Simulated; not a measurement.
# Iridium, fcc under LDA: convergence with the Gaussian smearing

Aim: find which Gaussian smearing width is enough for energy and pressure. The geometry was relaxed under LDA beforehand and stays fixed; 7 values are run, from 0.01 to 1.0 eV. Wanted are the values from which on the energy stays within 10 and 1 meV/atom, and the pressure within 0.5 GPa, of the narrowest run. Within the series other settings stay. Spin polarisation is left out.

Method: DFT LDA, plane waves with PAW, scalar-relativistic.

**What is known from experiment.**

Iridium (fcc metal, Fm-3m): electronic spectra and dielectric response

Iridium is a face-centred cubic metal held together largely by a broad, partly filled 5d band that crosses the Fermi level, so its low-energy optical response joins free-carrier and interband parts. Reflectivity of a sputtered polycrystalline film on oxidised silicon at room temperature, analysed by Kramers–Kronig transformation and Drude–Lorentz fitting, gives a bound-charge dielectric constant at zero frequency of 48 ± 10 [3]. This excludes the Drude term and corresponds to the interband part of a calculated response. Because the crystal is cubic, the film gives the same optical information as a single crystal [3]. The interband absorption peaks include those at 1.0, 1.9, 3.1 and 4.2 eV; they are assigned to transitions from occupied to empty 5d bands with the help of a calculated density of states [3].

Valence-band photoemission on iridium powder places the d-band centre at −3.99 eV relative to the Fermi level [4]. The spectrum samples occupied states only, so a centre taken over the whole d band would lie higher.

The empty 5d states appear at the L₃ edge. The fitted white-line maximum of a powder at room temperature is at 11218.1 ± 0.1 eV [1], while the first derivative for a metal foil gives a threshold of 11215.8 eV [2]. The two mark different points of the edge and need not coincide.

For the metallic component of the 4f₇/₂ and 4f₅/₂ core levels, photoemission gives about 61.0 and 64.0 eV in an anodised Ir(Ni) film on glassy carbon [5], and 60.8 and 63.8 eV in a partly oxidised film grown by atomic layer deposition on NiO/Ni/ZrO₂/n-Si [6]. The spin-orbit splitting is 3.0 eV in both.

Sources

[1] "Spin-Orbit Coupling in Iridium-Based 5d Compounds Probed by X-ray Absorption Spectroscopy" (2012, arXiv:1205.6540)
[2] "Iridium Single Atoms to Nanoparticles: Nurturing the Local Synergy with Cobalt‐Oxide Supported Palladium Nanoparticles for Oxygen Reduction Reaction" (2024, doi:10.1002/advs.202404076)
[3] "Dielectric constants of Ir, Ru, Pt, and IrO2: Contributions from bound charges" (2006, arXiv:cond-mat/0607027)
[4] "Sub-10-nm-sized Au@AuxIr1−x metal-core/alloy-shell nanoparticles as highly durable catalysts for acidic water splitting" (2024, doi:10.1093/nsr/nwae056)
[5] "Oxygen Evolution Reaction at IrO2/Ir(Ni) Film Electrodes Prepared by Galvanic Replacement and Anodization: Effect of Precursor Ni Film Thickness" (2019, doi:10.3390/molecules24112095)
[6] "Atomically dispersed iridium catalysts on silicon photoanode for efficient photoelectrochemical water splitting" (2023, doi:10.1038/s41467-023-36335-0)

This is context; the session makes no direct comparison.

## 1. The starting structure

Symmetry: Fm-3m, No. 225, cubic system. The conventional cell has a = 3.812 Å, b = 3.812 Å, c = 3.812 Å, α = 90.00°, β = 90.00°, γ = 90.00°. Ir (site symmetry m-3m) is surrounded by 12 Ir at 2.70 Å.

As a file:

```
CELL_PARAMETERS angstrom
0.00000 1.90609 1.90609
1.90609 0.00000 1.90609
1.90609 1.90609 0.00000
ATOMIC_POSITIONS crystal
Ir 0.00000 0.00000 0.00000
```

## 2. Run at 0.01 eV

The run at 0.01 eV.

File input.yaml:

```yaml
crystal:
  lattice:
    - [0.0, 1.9060927672, 1.9060927672]
    - [1.9060927672, 0.0, 1.9060927672]
    - [1.9060927672, 1.9060927672, 0.0]
  atoms:
    - { symbol: Ir, position: [0.0, 0.0, 0.0] }
hamiltonian:
  xc: lda
  pseudopotentials:
    kind: paw
    paw:
      Ir: "pseudopotentials/Ir.paw"
basis:
  ecutwfc: 420
  fft_grid_basis: typed
kpoints:
  mp_grid: { grid: [14, 14, 14], shift: [0, 0, 0] }
magnetization:
  spin_polarized: false
scf:
  occupations: { method: gaussian, width: 0.01 }
  lower_state_search: "off"
output:
  stress: true
```

On the command line:

```
$ dft run input.yaml --threads 2 --pin off --max-ram 5120MiB --backend cpu --events-out ev --progress --plain --runs-dir out
```

Standard output (excerpt; [...] marks lines left out):

```text
Warning: <dir> the record states the generating functional pbe (its physics header spells it `PBE`), which answers neither for hamiltonian.xc's functional nor for the lda family's — results may be inconsistent (PPs are generated against a specific XC)
Warning: RAYON_NUM_THREADS=2 ignored (pool sized by the plan → 2); use --threads N
[...]
Pseudopotentials: kind: paw
Pseudopotential: Ir, paw, valence charge 17, recommended cutoff 420 eV (normal), <dir>
Functional definition: SPW92
[...]
Crystal: 1 atoms, lattice volume = 13.850 Å³
Basis set: ecut = 420 eV, 283 PW (Γ)
Bands: 13, of which v1, the nominal top of the filled ones, is band 9 counted from 1 (8 counted from 0)
Symmetry: 48 space group operations
Space group: Fm-3m (ITA 225), of the structure as read, at distance tolerance 2.4e-5 Å
k-points: 104 of 2744
[...]
SCF iter   1: F=—  HF=-11663.381433 eV  |F-HF|=—  |Δ(HF+E_count)|=         —  Δρ=6.38e-3  dr2=9.71e-4  ethr=1.77e-3  ⟨swp⟩=5.9  Hψ=6978  notcnv=0
[...]
SCF iter   6: F=-11663.381505 eV  HF=-11663.381505 eV  |F-HF|=1.64e-11  |Δ(HF+E_count)|=   5.26e-9  Δρ=1.45e-6  dr2=8.80e-11  ethr=4.06e-11  ⟨swp⟩=2.0  Hψ=4187  notcnv=0
[...]
SCF converged after 6 iterations
Free energy (F): -11663.381505 eV
[...]
E sigma→0 (E₀):  -11663.381384 eV
Entropy (-TS):   -0.000242 eV (-0.242 meV/atom)
Fermi energy:    26.039622 eV
[...]
--- Stress (GPa, compression-positive) ---
       -0.168940       0.000000       0.000000
        0.000000      -0.168940       0.000000
        0.000000       0.000000      -0.168940
  P = ⅓ Tr σ = -0.1689 GPa (-1.689 kbar)
```

Run time: 0.62 s. Hardware: 2 threads of Arm Neoverse V2, shared host; peak memory 0.26 GiB.

## 3. Run at 0.03 eV

The run at 0.03 eV.

input.yaml, as its differences from that of step 2:

```diff
@@ -21,3 +21,3 @@
 scf:
-  occupations: { method: gaussian, width: 0.01 }
+  occupations: { method: gaussian, width: 0.03 }
   lower_state_search: "off"
```

On the command line:

```
$ dft run input.yaml --threads 2 --pin off --max-ram 5120MiB --backend cpu --events-out ev --progress --plain --runs-dir out
```

Standard output (excerpt; [...] marks lines left out):

```text
Warning: <dir> the record states the generating functional pbe (its physics header spells it `PBE`), which answers neither for hamiltonian.xc's functional nor for the lda family's — results may be inconsistent (PPs are generated against a specific XC)
Warning: RAYON_NUM_THREADS=2 ignored (pool sized by the plan → 2); use --threads N
[...]
[... 3 set-up lines as earlier in the session ...]
[...]
Crystal: 1 atoms, lattice volume = 13.850 Å³
Basis set: ecut = 420 eV, 283 PW (Γ)
Bands: 13, of which v1, the nominal top of the filled ones, is band 9 counted from 1 (8 counted from 0)
[... 2 set-up lines as earlier in the session ...]
k-points: 104 of 2744
[...]
SCF iter   1: F=—  HF=-11663.382197 eV  |F-HF|=—  |Δ(HF+E_count)|=         —  Δρ=6.36e-3  dr2=9.63e-4  ethr=1.77e-3  ⟨swp⟩=5.4  Hψ=7075  notcnv=0
[...]
SCF iter   6: F=-11663.382190 eV  HF=-11663.382190 eV  |F-HF|=3.38e-10  |Δ(HF+E_count)|=   7.29e-9  Δρ=2.50e-6  dr2=5.42e-10  ethr=4.40e-11  ⟨swp⟩=2.1  Hψ=4008  notcnv=0
[...]
SCF converged after 6 iterations
Free energy (F): -11663.382190 eV
[...]
E sigma→0 (E₀):  -11663.381558 eV
Entropy (-TS):   -0.001265 eV (-1.265 meV/atom)
Fermi energy:    26.038815 eV
[...]
--- Stress (GPa, compression-positive) ---
       -0.179994      -0.000000      -0.000000
        0.000000      -0.179994      -0.000000
       -0.000000       0.000000      -0.179994
  P = ⅓ Tr σ = -0.1800 GPa (-1.800 kbar)
```

It took 0.61 s on 2 threads of Arm Neoverse V2, shared host; peak memory 0.26 GiB.

## 4. Run at 0.1 eV

The run at 0.1 eV.

input.yaml, as its differences from that of step 3:

```diff
@@ -21,3 +21,3 @@
 scf:
-  occupations: { method: gaussian, width: 0.03 }
+  occupations: { method: gaussian, width: 0.1 }
   lower_state_search: "off"
```

On the command line:

```
$ dft run input.yaml --threads 2 --pin off --max-ram 5120MiB --backend cpu --events-out ev --progress --plain --runs-dir out
```

Standard output (excerpt; [...] marks lines left out):

```text
Warning: <dir> the record states the generating functional pbe (its physics header spells it `PBE`), which answers neither for hamiltonian.xc's functional nor for the lda family's — results may be inconsistent (PPs are generated against a specific XC)
Warning: RAYON_NUM_THREADS=2 ignored (pool sized by the plan → 2); use --threads N
[...]
[... 3 set-up lines as earlier in the session ...]
[...]
Crystal: 1 atoms, lattice volume = 13.850 Å³
Basis set: ecut = 420 eV, 283 PW (Γ)
Bands: 13, of which v1, the nominal top of the filled ones, is band 9 counted from 1 (8 counted from 0)
[... 2 set-up lines as earlier in the session ...]
k-points: 104 of 2744
[...]
SCF iter   1: F=—  HF=-11663.386381 eV  |F-HF|=—  |Δ(HF+E_count)|=         —  Δρ=6.21e-3  dr2=9.10e-4  ethr=1.77e-3  ⟨swp⟩=5.0  Hψ=6838  notcnv=0
[...]
SCF iter   6: F=-11663.386383 eV  HF=-11663.386383 eV  |F-HF|=1.91e-10  |Δ(HF+E_count)|=   7.63e-9  Δρ=1.88e-6  dr2=3.07e-10  ethr=8.34e-11  ⟨swp⟩=2.1  Hψ=4026  notcnv=0
[...]
SCF converged after 6 iterations
Free energy (F): -11663.386383 eV
[...]
E sigma→0 (E₀):  -11663.382532 eV
Entropy (-TS):   -0.007701 eV (-7.701 meV/atom)
Fermi energy:    26.043783 eV
[...]
--- Stress (GPa, compression-positive) ---
       -0.147910      -0.000000       0.000000
        0.000000      -0.147910       0.000000
       -0.000000      -0.000000      -0.147910
  P = ⅓ Tr σ = -0.1479 GPa (-1.479 kbar)
```

Wall time 0.61 s (2 threads of Arm Neoverse V2, shared host); peak memory 0.26 GiB.

## 5. Run at 0.2 eV

The run at 0.2 eV.

input.yaml, as its differences from that of step 4:

```diff
@@ -21,3 +21,3 @@
 scf:
-  occupations: { method: gaussian, width: 0.1 }
+  occupations: { method: gaussian, width: 0.2 }
   lower_state_search: "off"
```

On the command line:

```
$ dft run input.yaml --threads 2 --pin off --max-ram 5120MiB --backend cpu --events-out ev --progress --plain --runs-dir out
```

Standard output (excerpt; [...] marks lines left out):

```text
Warning: <dir> the record states the generating functional pbe (its physics header spells it `PBE`), which answers neither for hamiltonian.xc's functional nor for the lda family's — results may be inconsistent (PPs are generated against a specific XC)
Warning: RAYON_NUM_THREADS=2 ignored (pool sized by the plan → 2); use --threads N
[...]
[... 3 set-up lines as earlier in the session ...]
[...]
Crystal: 1 atoms, lattice volume = 13.850 Å³
Basis set: ecut = 420 eV, 283 PW (Γ)
Bands: 13, of which v1, the nominal top of the filled ones, is band 9 counted from 1 (8 counted from 0)
[... 2 set-up lines as earlier in the session ...]
k-points: 104 of 2744
[...]
SCF iter   1: F=—  HF=-11663.395930 eV  |F-HF|=—  |Δ(HF+E_count)|=         —  Δρ=6.22e-3  dr2=9.29e-4  ethr=1.77e-3  ⟨swp⟩=5.0  Hψ=6480  notcnv=0
[...]
SCF iter   6: F=-11663.395996 eV  HF=-11663.395996 eV  |F-HF|=1.58e-10  |Δ(HF+E_count)|=   6.56e-9  Δρ=1.69e-6  dr2=2.43e-10  ethr=1.31e-10  ⟨swp⟩=2.1  Hψ=4053  notcnv=0
[...]
SCF converged after 6 iterations
Free energy (F): -11663.395996 eV
[...]
E sigma→0 (E₀):  -11663.384750 eV
Entropy (-TS):   -0.022493 eV (-22.493 meV/atom)
Fermi energy:    26.066200 eV
[...]
--- Stress (GPa, compression-positive) ---
       -0.049084      -0.000000       0.000000
        0.000000      -0.049084       0.000000
       -0.000000      -0.000000      -0.049084
  P = ⅓ Tr σ = -0.0491 GPa (-0.491 kbar)
```

Run time: 0.64 s. Hardware: 2 threads of Arm Neoverse V2, shared host; peak memory 0.26 GiB.

## 6. Run at 0.3 eV

The run at 0.3 eV.

input.yaml, as its differences from that of step 5:

```diff
@@ -21,3 +21,3 @@
 scf:
-  occupations: { method: gaussian, width: 0.2 }
+  occupations: { method: gaussian, width: 0.3 }
   lower_state_search: "off"
```

On the command line:

```
$ dft run input.yaml --threads 2 --pin off --max-ram 5120MiB --backend cpu --events-out ev --progress --plain --runs-dir out
```

Standard output (excerpt; [...] marks lines left out):

```text
Warning: <dir> the record states the generating functional pbe (its physics header spells it `PBE`), which answers neither for hamiltonian.xc's functional nor for the lda family's — results may be inconsistent (PPs are generated against a specific XC)
Warning: RAYON_NUM_THREADS=2 ignored (pool sized by the plan → 2); use --threads N
[...]
[... 3 set-up lines as earlier in the session ...]
[...]
Crystal: 1 atoms, lattice volume = 13.850 Å³
Basis set: ecut = 420 eV, 283 PW (Γ)
Bands: 13, of which v1, the nominal top of the filled ones, is band 9 counted from 1 (8 counted from 0)
[... 2 set-up lines as earlier in the session ...]
k-points: 104 of 2744
[...]
SCF iter   1: F=—  HF=-11663.408785 eV  |F-HF|=—  |Δ(HF+E_count)|=         —  Δρ=6.26e-3  dr2=9.59e-4  ethr=1.77e-3  ⟨swp⟩=5.0  Hψ=6458  notcnv=0
[...]
SCF iter   6: F=-11663.408829 eV  HF=-11663.408829 eV  |F-HF|=1.62e-10  |Δ(HF+E_count)|=   6.74e-9  Δρ=1.70e-6  dr2=2.54e-10  ethr=1.26e-10  ⟨swp⟩=2.1  Hψ=4079  notcnv=0
[...]
SCF converged after 6 iterations
Free energy (F): -11663.408829 eV
[...]
E sigma→0 (E₀):  -11663.386953 eV
Entropy (-TS):   -0.043751 eV (-43.751 meV/atom)
Fermi energy:    26.092889 eV
[...]
--- Stress (GPa, compression-positive) ---
        0.117344      -0.000000       0.000000
       -0.000000       0.117344       0.000000
       -0.000000       0.000000       0.117344
  P = ⅓ Tr σ = 0.1173 GPa (1.173 kbar)
```

Run time: 0.62 s. Hardware: 2 threads of Arm Neoverse V2, shared host; peak memory 0.26 GiB.

## 7. Run at 0.6 eV

The run at 0.6 eV.

input.yaml, as its differences from that of step 6:

```diff
@@ -21,3 +21,3 @@
 scf:
-  occupations: { method: gaussian, width: 0.3 }
+  occupations: { method: gaussian, width: 0.6 }
   lower_state_search: "off"
```

On the command line:

```
$ dft run input.yaml --threads 2 --pin off --max-ram 5120MiB --backend cpu --events-out ev --progress --plain --runs-dir out
```

Standard output (excerpt; [...] marks lines left out):

```text
Warning: <dir> the record states the generating functional pbe (its physics header spells it `PBE`), which answers neither for hamiltonian.xc's functional nor for the lda family's — results may be inconsistent (PPs are generated against a specific XC)
Warning: RAYON_NUM_THREADS=2 ignored (pool sized by the plan → 2); use --threads N
[...]
[... 3 set-up lines as earlier in the session ...]
[...]
Crystal: 1 atoms, lattice volume = 13.850 Å³
Basis set: ecut = 420 eV, 283 PW (Γ)
Bands: 13, of which v1, the nominal top of the filled ones, is band 9 counted from 1 (8 counted from 0)
[... 2 set-up lines as earlier in the session ...]
k-points: 104 of 2744
[...]
SCF iter   1: F=—  HF=-11663.473565 eV  |F-HF|=—  |Δ(HF+E_count)|=         —  Δρ=6.72e-3  dr2=1.27e-3  ethr=1.77e-3  ⟨swp⟩=5.0  Hψ=6551  notcnv=0
[...]
SCF iter   6: F=-11663.473431 eV  HF=-11663.473431 eV  |F-HF|=5.53e-10  |Δ(HF+E_count)|=   5.41e-9  Δρ=2.95e-6  dr2=8.39e-10  ethr=6.02e-11  ⟨swp⟩=1.8  Hψ=4080  notcnv=0
[...]
SCF converged after 6 iterations
Free energy (F): -11663.473431 eV
[...]
E sigma→0 (E₀):  -11663.386893 eV
Entropy (-TS):   -0.173076 eV (-173.076 meV/atom)
Fermi energy:    26.115437 eV
[...]
--- Stress (GPa, compression-positive) ---
        1.432958       0.000000       0.000000
        0.000000       1.432958       0.000000
        0.000000       0.000000       1.432958
  P = ⅓ Tr σ = 1.4330 GPa (14.330 kbar)
```

It took 0.62 s on 2 threads of Arm Neoverse V2, shared host; peak memory 0.26 GiB.

## 8. Run at 1.0 eV

The run at 1.0 eV.

input.yaml, as its differences from that of step 7:

```diff
@@ -21,3 +21,3 @@
 scf:
-  occupations: { method: gaussian, width: 0.6 }
+  occupations: { method: gaussian, width: 1.0 }
   lower_state_search: "off"
```

On the command line:

```
$ dft run input.yaml --threads 2 --pin off --max-ram 5120MiB --backend cpu --events-out ev --progress --plain --runs-dir out
```

Standard output (excerpt; [...] marks lines left out):

```text
Warning: <dir> the record states the generating functional pbe (its physics header spells it `PBE`), which answers neither for hamiltonian.xc's functional nor for the lda family's — results may be inconsistent (PPs are generated against a specific XC)
Warning: RAYON_NUM_THREADS=2 ignored (pool sized by the plan → 2); use --threads N
band count auto-derived: 14 (N_el = 17.0; filled up to band 9; 13 by the electrons, moments and atoms)
[...]
[... 3 set-up lines as earlier in the session ...]
[...]
Crystal: 1 atoms, lattice volume = 13.850 Å³
Basis set: ecut = 420 eV, 283 PW (Γ)
Bands: 14, of which v1, the nominal top of the filled ones, is band 9 counted from 1 (8 counted from 0)
[... 2 set-up lines as earlier in the session ...]
k-points: 104 of 2744
[...]
SCF iter   1: F=—  HF=-11663.627986 eV  |F-HF|=—  |Δ(HF+E_count)|=         —  Δρ=8.80e-3  dr2=2.92e-3  ethr=1.77e-3  ⟨swp⟩=5.0  Hψ=6959  notcnv=0
[...]
SCF iter   6: F=-11663.627204 eV  HF=-11663.627204 eV  |F-HF|=1.36e-9  |Δ(HF+E_count)|=   2.32e-9  Δρ=4.13e-6  dr2=1.93e-9  ethr=1.40e-10  ⟨swp⟩=1.9  Hψ=4365  notcnv=0
[...]
SCF converged after 6 iterations
Free energy (F): -11663.627204 eV
[...]
E sigma→0 (E₀):  -11663.387426 eV
Entropy (-TS):   -0.479556 eV (-479.556 meV/atom)
Fermi energy:    26.100150 eV
[...]
--- Stress (GPa, compression-positive) ---
        4.489945       0.000000       0.000000
        0.000000       4.489945       0.000000
        0.000000       0.000000       4.489945
  P = ⅓ Tr σ = 4.4899 GPa (44.899 kbar)
```

Run time: 0.63 s. Hardware: 2 threads of Arm Neoverse V2, shared host; peak memory 0.26 GiB.

## 9. All values side by side

Differences are taken from the run at 0.01 eV.

```
smearing (eV)  F (meV/atom)  E(σ → 0) (meV/atom)  P (GPa)  SCF cycles  CPU time
         0.01          0.00                 0.00    -0.17           6       1 s
         0.03         -0.68                -0.17    -0.18           6       1 s
          0.1         -4.88                -1.15    -0.15           6       1 s
          0.2        -14.49                -3.37    -0.05           6     1.1 s
          0.3        -27.32                -5.57     0.12           6       1 s
          0.6        -91.93                -5.51     1.43           6       1 s
          1.0       -245.70                -6.04     4.49           6       1 s
```

## 10. Outcome

| quantity | value |
| --- | --- |
| E(σ → 0) stays within 10 meV/atom of 0.01 eV | up to 1.0 eV |
| E(σ → 0) stays within 1 meV/atom | up to 0.03 eV |
| pressure stays within 0.5 GPa | up to 0.3 eV |
| pressure at 0.01 eV | -0.17 GPa |
| energy of a separate run on a finer mesh (23×23×23) | -14.8 meV/atom from 0.01 eV |

**Reading.** The far end, 1.0 eV, lies -6.0 meV/atom and +4.7 GPa from the yardstick. Over the range F shifts by -245.7 meV/atom, while E(σ → 0) shifts by -6.0. In theory F falls as the square of the width under this scheme, but here the ratio is not steady: the mesh at narrow widths, or a density of states that varies over the wide ones, can both cause that. The mesh (14×14×14) is fixed, so the narrowest widths carry a k-point error of their own. The yardstick itself is unsettled by 14.8 meV/atom against the finer mesh, so the thresholds above hold only within this series, and wider smearing, which averages over more states, can land nearer the fine-mesh value than the narrowest does.
